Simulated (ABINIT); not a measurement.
# Fe (Im-3m) in ABINIT: further runs

One crystal, Fe, is run at these levels: PBE; tasks: single point.

Program: ABINIT 10.8.3 (patched build). These are calculated values, not measurements. Logs are shortened: lines on timing, memory, paths and dates and some standing lists are left out, and cuts for length are marked. The log counts tension as positive stress, the text compression.

**1. The structure**

Symmetry: Im-3m, No. 229, cubic system. Conventional cell: a = 2.886 Å, b = 2.886 Å, c = 2.886 Å, α = 90.00°, β = 90.00°, γ = 90.00°. Fe (site symmetry m-3m) has 8 Fe at 2.50 Å as nearest neighbours.

**2. Single point, PBE**

File run.abi:

```
pp_dirpath "./"
pseudos "Fe.GGA_PBE-JTH.xml"

acell 3*1.0 Angstrom
rprim
    -1.4430000000     1.4430000000     1.4430000000
     1.4430000000    -1.4430000000     1.4430000000
     1.4430000000     1.4430000000    -1.4430000000
ntypat 1
znucl 26
natom 1
typat 1
xred
     0.0000000000     0.0000000000     0.0000000000

ecut 26.0
pawecutdg 48.0
pawxcdev 0

kptopt 1
ngkpt 10 10 10
nshiftk 1
shiftk 0.0 0.0 0.0

ixc 11

nband 12
occopt 3
tsmear 0.00183747

nstep 100
tolvrs 1.0e-9

iomode 3
prtwf 0
prtden 0
prteig 0
prtebands 0
```

Potentials or basis: JTH PAW PBE v2.0.

Launch:

```sh
abinit run.abi > log 2>&1
```

run.abo:

```text
.Version 10.8.3 of ABINIT
 Symmetries : space group Im -3 m (#229); Bravais cI (body-center cubic)
================================================================================
 Values of the parameters that define the memory need of the present run
     intxc =       0    ionmov =       0      iscf =      17    lmnmax =      18
     lnmax =       6     mgfft =      24  mpssoang =       3    mqgrid =    3001
     natom =       1  nloc_mem =       2    nspden =       1   nspinor =       1
    nsppol =       1      nsym =      48    n1xccc =       1    ntypat =       1
    occopt =       3   xclevel =       2
       mpw =         525          nfft =       13824          nkpt =          47
 PAW method is used; the additional fine FFT grid is defined by:
   mgfftf=        30    nfftf =     27000
================================================================================
================================================================================

--------------------------------------------------------------------------------
------------- Echo of variables that govern the present computation ------------
--------------------------------------------------------------------------------
 -outvars: echo values of preprocessed input variables --------
            acell      1.8897261259E+00  1.8897261259E+00  1.8897261259E+00 Bohr
              amu      5.58470000E+01
             ecut      2.60000000E+01 Hartree
              ixc          11
         kptrlatt       10    0    0      0   10    0      0    0   10
          kptrlen      4.72308570E+01
            natom           1
            nband          12
            ngfft          24      24      24
          ngfftdg          30      30      30
             nkpt          47
            nstep         100
             nsym          48
           ntypat           1
           occopt           3
        pawecutdg      4.80000000E+01 Hartree
         pawxcdev           0
           prtden           0
        prtebands           0
           prteig           0
            prtwf           0
            rprim     -1.4430000000E+00  1.4430000000E+00  1.4430000000E+00
                       1.4430000000E+00 -1.4430000000E+00  1.4430000000E+00
                       1.4430000000E+00  1.4430000000E+00 -1.4430000000E+00
          spgroup         229
           tolvrs      1.00000000E-09
           tsmear      1.83747000E-03 Hartree
            typat      1
           useylm           1
            znucl       26.00000

================================================================================

 chkinp: Checking input parameters for consistency.

================================================================================
== DATASET  1 ==================================================================

--- !DatasetInfo
iteration_state: {dtset: 1, }
dimensions: {natom: 1, nkpt: 47, mband: 12, nsppol: 1, nspinor: 1, nspden: 1, mpw: 525, }
cutoff_energies: {ecut:  26.0, pawecutdg:  48.0, }
electrons: {nelect:   1.60000000E+01, charge:   0.00000000E+00, occopt:   3.00000000E+00, tsmear:   1.83747000E-03, }
meta: {optdriver: 0, ionmov: 0, optcell: 0, iscf: 17, paral_kgb: 0, }
...

 Exchange-correlation functional for the present dataset will be:
  GGA: Perdew-Burke-Ernzerhof functional - ixc=11
  J.P.Perdew, K.Burke, M.Ernzerhof, PRL 77, 3865 (1996)

 Real(R)+Recip(G) space primitive vectors, cartesian coordinates (Bohr,Bohr^-1):
 R(1)= -2.7268748  2.7268748  2.7268748  G(1)=  0.0000000  0.1833601  0.1833601
 R(2)=  2.7268748 -2.7268748  2.7268748  G(2)=  0.1833601  0.0000000  0.1833601
 R(3)=  2.7268748  2.7268748 -2.7268748  G(3)=  0.1833601  0.1833601  0.0000000
 Unit cell volume ucvol=  8.1106486E+01 bohr^3
 Angles (23,13,12)=  1.09471221E+02  1.09471221E+02  1.09471221E+02 degrees

 Coarse grid specifications (used for wave-functions):

 getcut: wavevector=  0.0000  0.0000  0.0000  ngfft=  24  24  24
         ecut(hartree)=     26.000   => boxcut(ratio)=   2.21378

 getcut : COMMENT -
  Note that boxcut > 2.2 ; recall that boxcut=Gcut(box)/Gcut(sphere) = 2
  is sufficient for exact treatment of convolution.
  Such a large boxcut is a waste : you could raise ecut
  e.g. ecut=   31.855219 Hartrees makes boxcut=2

 Fine grid specifications (used for densities):

 getcut: wavevector=  0.0000  0.0000  0.0000  ngfft=  30  30  30
         ecut(hartree)=     48.000   => boxcut(ratio)=   2.03662

--- Pseudopotential description ------------------------------------------------
- pspini: atom type   1  psp file is ./Fe.GGA_PBE-JTH.xml
 Pseudopotential format is: paw10
 basis_size (lnmax)=  6 (lmn_size= 18), orbitals=   0   0   1   1   2   2
 Spheres core radius: rc_sph= 2.11531574
 Shapefunction is SIN type: shapef(r)=[sin(pi*r/rshp)/(pi*r/rshp)]**2
 Radius for shape functions =  1.80687083
 Compensation charge density is not taken into account in XC energy/potential

   4.97280188E+02                                ecore*ucvol(ha*bohr**3)
--------------------------------------------------------------------------------

================================================================================

--- !BeginCycle
iteration_state: {dtset: 1, }
solver: {iscf: 17, nstep: 100, nline: 4, wfoptalg: 10, }
tolerances: {tolvrs: 1.00E-09, }
...

     iter   Etot(hartree)      deltaE(h)  residm     nres2
 ETOT  1  -122.30790563533    -1.223E+02 2.613E+01 5.612E+00
 ETOT  2  -124.51389845860    -2.206E+00 1.943E-01 4.079E+01
 ETOT  3  -124.46629765196     4.760E-02 2.160E-01 2.027E+01
 ETOT  4  -124.42010411222     4.619E-02 1.505E-02 6.652E-01
 ETOT  5  -124.41952150404     5.826E-04 2.611E-02 7.346E-02
 ETOT  6  -124.41947635943     4.514E-05 1.414E-03 6.081E-02
 ETOT  7  -124.41932544925     1.509E-04 5.995E-04 8.820E-04
 ETOT  8  -124.41932753862    -2.089E-06 1.649E-03 6.292E-04
 ETOT  9  -124.41932634248     1.196E-06 1.262E-03 4.838E-05
 ETOT 10  -124.41932626534     7.714E-08 2.174E-03 4.127E-06
 ETOT 11  -124.41932626463     7.085E-10 1.159E-03 1.575E-06
 ETOT 12  -124.41932626350     1.135E-09 1.470E-03 8.702E-08
 ETOT 13  -124.41932626341     8.909E-11 6.126E-04 2.124E-10

 At SCF step   13       nres2   =  2.12E-10 < tolvrs=  1.00E-09 =>converged.

 Cartesian components of stress tensor (hartree/bohr^3)
  sigma(1 1)=  9.23388473E-04  sigma(3 2)=  0.00000000E+00
  sigma(2 2)=  9.23388473E-04  sigma(3 1)=  0.00000000E+00
  sigma(3 3)=  9.23388473E-04  sigma(2 1)=  0.00000000E+00

--- !ResultsGS
iteration_state: {dtset: 1, }
comment   : Summary of ground state results
lattice_vectors:
- [ -2.7268748,   2.7268748,   2.7268748, ]
- [  2.7268748,  -2.7268748,   2.7268748, ]
- [  2.7268748,   2.7268748,  -2.7268748, ]
lattice_lengths: [   4.72309,    4.72309,    4.72309, ]
lattice_angles: [109.471, 109.471, 109.471, ] # degrees, (23, 13, 12)
lattice_volume:   8.1106486E+01
convergence: {deltae:  8.909E-11, res2:  2.124E-10, residm:  6.126E-04, diffor: null, }
etotal    :  -1.24419326E+02
entropy   :   0.00000000E+00
fermie    :   3.12047613E-01
cartesian_stress_tensor: # hartree/bohr^3
- [  9.23388473E-04,   0.00000000E+00,   0.00000000E+00, ]
- [  0.00000000E+00,   9.23388473E-04,   0.00000000E+00, ]
- [  0.00000000E+00,   0.00000000E+00,   9.23388473E-04, ]
pressure_GPa:  -2.7167E+01
xred      :
- [  0.0000E+00,   0.0000E+00,   0.0000E+00, Fe]
cartesian_forces: # hartree/bohr
- [ -0.00000000E+00,  -0.00000000E+00,  -0.00000000E+00, ]
force_length_stats: {min:   0.00000000E+00, max:   0.00000000E+00, mean:   0.00000000E+00, }
...

 Integrated electronic density in atomic spheres:
 ------------------------------------------------
 Atom  Sphere_radius  Integrated_density
    1        2.11532         14.37830532

================================================================================

 ----iterations are completed or convergence reached----

 Mean square residual over all n,k,spin=   11.140E-07; max=  61.260E-05
 reduced coordinates (array xred) for    1 atoms
       0.000000000000      0.000000000000      0.000000000000
 rms dE/dt=  0.0000E+00; max dE/dt=  0.0000E+00; dE/dt below (all hartree)
    1       0.000000000000      0.000000000000      0.000000000000

 cartesian coordinates (angstrom) at end:
    1      0.00000000000000     0.00000000000000     0.00000000000000

 cartesian forces (hartree/bohr) at end:
    1     -0.00000000000000    -0.00000000000000    -0.00000000000000
 frms,max,avg= 0.0000000E+00 0.0000000E+00   0.000E+00  0.000E+00  0.000E+00 h/b

 cartesian forces (eV/Angstrom) at end:
    1     -0.00000000000000    -0.00000000000000    -0.00000000000000
 frms,max,avg= 0.0000000E+00 0.0000000E+00   0.000E+00  0.000E+00  0.000E+00 e/A
 length scales=  1.889726125908  1.889726125908  1.889726125908 bohr
              =  1.000000000000  1.000000000000  1.000000000000 angstroms
 Fermi (or HOMO) energy (hartree) =   0.31205   Average Vxc (hartree)=  -0.45952
 Eigenvalues (hartree) for nkpt=  47  k points:
 kpt#   1, nband= 12, wtk=  0.00100, kpt=  0.0000  0.0000  0.0000 (reduced coord)
  -2.88748   -1.63231   -1.63231   -1.63231    0.01109    0.25787    0.25787    0.25787
   0.31124    0.31124    1.19186    1.19186
      occupation numbers for kpt#   1
   2.00000    2.00000    2.00000    2.00000    2.00000    2.00000    2.00000    2.00000
   1.21677    1.21677    0.00000    0.00000
 prteigrs : prtvol=0 or 1, do not print more k-points.

--- !EnergyTerms
iteration_state     : {dtset: 1, }
comment             : Components of total free energy in Hartree
kinetic             :  1.21824768391210E+01
hartree             :  2.43643283734584E+01
xc                  : -3.40382942843372E+00
Ewald energy        : -8.54131406383100E+01
psp_core            :  6.13120123276693E+00
local_psp           : -6.69374069348749E+01
PAW spherical_terms : -1.13416952937207E+01
internal            : -1.24418065849993E+02
'-kT*entropy'       : -1.25888667790023E-03
total_energy        : -1.24419324736671E+02
total_energy_eV     : -3.38562230187369E+03
...

--- !EnergyTermsDC
iteration_state     : {dtset: 1, }
comment             : '"Double-counting" decomposition of free energy'
band_energy         : -1.37210379725925E+01
Ewald energy        : -8.54131406383100E+01
psp_core            :  6.13120123276693E+00
xc_dc               : -2.33351484807374E+01
PAW spherical_terms : -8.07994151785735E+00
internal            : -1.24418067376730E+02
'-kT*entropy'       : -1.25888667790023E-03
total_energy_dc     : -1.24419326263408E+02
total_energy_dc_eV  : -3.38562234341833E+03
...

--- !EnergyTermsWithPAWCore
iteration_state     : {dtset: 1, }
comment             : 'Components of total free energy, including PAW core contributions'
Total energy        : -1.27276238167062E+03
Total energy DC     : -1.27276238319736E+03
Total energy (eV)   : -3.46336287669940E+04
Total energy DC (eV): -3.46336288085386E+04
...

 Cartesian components of stress tensor (hartree/bohr^3)
  sigma(1 1)=  9.23388473E-04  sigma(3 2)=  0.00000000E+00
  sigma(2 2)=  9.23388473E-04  sigma(3 1)=  0.00000000E+00
  sigma(3 3)=  9.23388473E-04  sigma(2 1)=  0.00000000E+00

-Cartesian components of stress tensor (GPa)         [Pressure= -2.7167E+01 GPa]
- sigma(1 1)=  2.71670268E+01  sigma(3 2)=  0.00000000E+00
- sigma(2 2)=  2.71670268E+01  sigma(3 1)=  0.00000000E+00
- sigma(3 3)=  2.71670268E+01  sigma(2 1)=  0.00000000E+00

== END DATASET(S) ==============================================================
================================================================================

 -outvars: echo values of variables after computation  --------
            acell      1.8897261259E+00  1.8897261259E+00  1.8897261259E+00 Bohr
           etotal     -1.2441932626E+02
            fcart     -0.0000000000E+00 -0.0000000000E+00 -0.0000000000E+00
            rprim     -1.4430000000E+00  1.4430000000E+00  1.4430000000E+00
                       1.4430000000E+00 -1.4430000000E+00  1.4430000000E+00
                       1.4430000000E+00  1.4430000000E+00 -1.4430000000E+00
           strten      9.2338847252E-04  9.2338847252E-04  9.2338847252E-04
                       0.0000000000E+00  0.0000000000E+00  0.0000000000E+00
 Calculation completed.
```

Wall time 17 s (1 thread of Arm Neoverse N1, shared host); peak memory 0.08 GiB.

Results:

* Free energy: -3385.6223 eV
* Pressure: -27.2 GPa
* Band gap on the k mesh: none (metal or under the smearing width)
* Valence electrons inside the program's atomic spheres: Fe 14.38 (radii [1.1194] Å)

Caveat: the run has no spin polarisation. Spin polarisation is off, so any magnetic state and its effect on volume and gap are missing.

**3. Single point, PBE, collinear spin, ferromagnetic start**

Edit run.abi of step 2 so:

```diff
@@ -26,5 +26,9 @@
 
-nband 12
+nband 13
 occopt 3
 tsmear 0.00183747
+
+nsppol 2
+spinat
+     0.0000000000     0.0000000000     3.0000000000
```

Potentials or basis: JTH PAW PBE v2.0.

Launch:

```sh
abinit run.abi > log 2>&1
```

It took 44 s on 1 thread of Arm Neoverse N1, shared host; peak memory 0.1 GiB.

It converged, with:

```yaml
Free_energy: -3386.2156 eV
Pressure: -12.0 GPa
Band_gap_on_the_k_mesh: none (metal or under the smearing width)
Net_moment: 2.17 μB per cell
Site_moments: Fe +2.24 μB
Valence_electrons_inside_the_program's_atomic_spheres: Fe 14.38 (radii [1.1194] Å)
```

Levels at points of the mesh, in eV from the Fermi level:
Spin up:
| k point | band 5 | band 6 | band 7 | band 8 | band 9 | band 10 | band 11 | band 12 | band 13 |
| --- | --- | --- | --- | --- | --- | --- | --- | --- | --- |
| (0.00, 0.00, 0.00) | -8.11 | -2.14 | -2.14 | -2.14 | -1.06 | -1.06 | 24.20 | 24.20 | 24.20 |
| (0.50, 0.00, 0.00) | -4.60 | -3.14 | -0.99 | -0.89 | 0.34 | 0.47 | 6.89 | 17.73 | 19.21 |
| (0.50, 0.50, 0.50) | -4.50 | -4.50 | 0.09 | 0.09 | 0.09 | 9.45 | 9.45 | 9.45 | 15.09 |
Spin down:
```tsv
k point	band 3	band 4	band 5	band 6	band 7	band 8	band 9	band 10	band 11	band 12
(0.00, 0.00, 0.00)	-51.25	-51.25	-8.02	-0.25	-0.25	-0.25	1.72	1.72	23.87	23.87
(0.50, 0.00, 0.00)	-51.37	-51.24	-3.35	-1.44	0.49	1.56	1.96	2.55	8.24	17.71
(0.50, 0.50, 0.50)	-51.52	-51.52	-2.67	-2.67	2.27	2.27	2.27	9.66	9.66	9.66
```

**4. Single point, PBE, collinear spin, ferromagnetic start**

Edit run.abi of step 3 so:

```diff
@@ -32,3 +32,3 @@
 spinat
-     0.0000000000     0.0000000000     3.0000000000
+     0.0000000000     0.0000000000     5.0000000000
```

Launch:

```sh
abinit run.abi > log 2>&1
```

Wall time 41 s (1 thread of Arm Neoverse N1, shared host); peak memory 0.11 GiB.

It converged, with:

```
Free energy                                           : -3386.2156 eV
Pressure                                              : -12.0 GPa
Band gap on the k mesh                                : none (metal or under the smearing width)
Net moment                                            : 2.17 μB per cell
Site moments                                          : Fe +2.24 μB
Valence electrons inside the program's atomic spheres : Fe 14.38 (radii [1.1194] Å)
```

Levels at points of the mesh, in eV from the Fermi level:
Spin up:
```tsv
k point	band 6	band 7	band 8	band 9	band 10	band 11	band 12	band 13
(0.00, 0.00, 0.00)	-2.14	-2.14	-2.14	-1.06	-1.06	24.20	24.20	24.20
(0.50, 0.00, 0.00)	-3.14	-0.99	-0.89	0.34	0.47	6.89	17.73	19.21
(0.50, 0.50, 0.50)	-4.50	0.09	0.09	0.09	9.45	9.45	9.45	15.09
```
Spin down:
```csv
k point,band 4,band 5,band 6,band 7,band 8,band 9,band 10,band 11
"(0.00, 0.00, 0.00)",-51.25,-8.02,-0.25,-0.25,-0.25,1.72,1.72,23.87
"(0.50, 0.00, 0.00)",-51.24,-3.35,-1.44,0.49,1.56,1.96,2.55,8.24
"(0.50, 0.50, 0.50)",-51.52,-2.67,-2.67,2.27,2.27,2.27,9.66,9.66
```
